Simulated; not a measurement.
# What moves the field gradients of ScBiO3?

Cell of run 1: a computed structure from the Materials Project (it need not be an observed phase), taken as it stands.

Space group Cc (No. 9); a = 9.9810, b = 5.8942, c = 10.1495 Å, β = 108.92°.

```
site  Wyckoff  site symmetry       x       y       z
 Sc1       4a              1  0.7406  0.2453  0.5010
 Sc2       4a              1  0.4920  0.7485  0.2506
 Bi5       4a              1  0.3600  0.3194  0.3667
 Bi7       4a              1  0.6294  0.6838  0.6328
  O9       4a              1  0.6524  0.9595  0.3702
 O10       4a              1  0.8374  0.0190  0.6644
 O11       4a              1  0.5704  0.3142  0.5819
 O12       4a              1  0.4116  0.6861  0.4212
 O13       4a              1  0.1332  0.0386  0.8351
 O14       4a              1  0.3343  0.9754  0.1381
```

One atom of each set is listed; the run and its k-mesh use a cell of 20 atoms with edges of 5.80, 5.80, 10.15 Å.

All runs are DFT with the program (plane waves and PAW, scalar-relativistic unless spin–orbit coupling is named, Γ-centred meshes, Fermi–Dirac smearing where given) in this cell.

Run 1: PBE, atoms as given; 420 eV, 5×5×3 k-points, smearing 0.02 eV.
Run 2: r2SCAN, atoms as given; 500 eV, 5×5×3 k-points, smearing 0.02 eV.
Run 3: PBE with spin–orbit coupling, atoms as given; 420 eV, 5×5×3 k-points, smearing 0.02 eV.

```
run  Bi5 V_zz (η)  Bi7 V_zz (η)  O10 V_zz (η)  O13 V_zz (η)  O14 V_zz (η)
  1  -35.3 (0.22)  -31.4 (0.32)   4.47 (0.21)   4.33 (0.33)   5.14 (0.29)
  2             ?             ?             ?             ?             ?
  3  -36.5 (0.22)  -32.6 (0.32)   5.08 (0.16)   4.96 (0.26)   5.69 (0.25)
```

V_zz in 10²¹ V/m²; 5 of the 10 sets of like atoms are followed.

Q: Estimate the row of run 2.

A: Bi5: -38.7 (0.23); Bi7: -34.6 (0.35); O10: 4.70 (0.19); O13: 4.54 (0.31); O14: 5.43 (0.30). It lies nearest to run 3, from whose tensors on these sites it differs by 2.42 at most (largest principal value of the difference, on Bi5). Taken one at a time, the functional (r2SCAN with its higher cutoff) moves the tensors on these sites by up to 3.66 (largest principal value of the change, on Bi5), spin–orbit coupling by 1.27 (Bi5).

In run 2 the atoms aren't at the calculated equilibrium (largest force 0.55 eV/Å).

Timing: 3 timed runs behind this (inputs of 20 atoms) needed 2.2 to 28 min of wall time each, on one thread of Arm Neoverse V1. Launch command: `dft run input.yaml --threads 1 --pin off --max-ram 3072MiB --backend cpu --events-out ev --progress --plain --runs-dir out`. The hosts were shared with other jobs. The program was a development build.
